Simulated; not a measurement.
CuCl, one cell by several methods

```
Cu Cl
1.0
     0.00000    2.71010    2.79140
     2.71010    0.00000    2.79140
     2.71010    2.71010    0.00000
Cu Cl
1 1
Direct
  0.00000 0.00000 0.00000
  0.75000 0.75000 0.75000
```

Atoms are numbered in the order listed.

The cell is COD entry 9013925, as deposited and not checked against the literature; nothing was relaxed. The listed cell was then made from it by scaling, straining or moving an atom.

Methods: DFT, PBE, PAW with the program's default frozen-core files, scalar-relativistic; DFT, PBE, all-electron LAPW, scalar-relativistic.

For PAW: a Γ-centred 11×11×11 k mesh, Fermi–Dirac smearing of 0.03 eV, cutoff 420 eV, no spin polarisation. LAPW targets a basis error of 0.25 meV/atom. The runs share mesh, smearing and spin set-up. Plane-wave (PAW) pressures include the program's estimate of the Pulay term.

Stress and pressure are positive in compression.

PAW results:

```csv
quantity,PAW
pressure (GPa),-1.26
stress xx (GPa),-1.12
stress zz (GPa),-1.53
band gap (eV),0.469
```

Question: What does all-electron LAPW give for the same quantities?

Answer: 
| quantity | LAPW |
| --- | --- |
| pressure (GPa) | -1.23 |
| stress xx (GPa) | -1.09 |
| stress zz (GPa) | -1.50 |
| band gap (eV) | 0.469 |

Time and hardware: of two timed runs behind this (inputs of 2 atoms), the shorter needed 15 s of wall time and the longer 1.7 min, on one thread of Arm Neoverse N1. Launch command: `dft run input.yaml --threads 1 --pin off --max-ram 3072MiB --backend cpu --events-out ev --progress --plain --runs-dir out`. The hosts were shared, so the times are rough. The program was a development build.
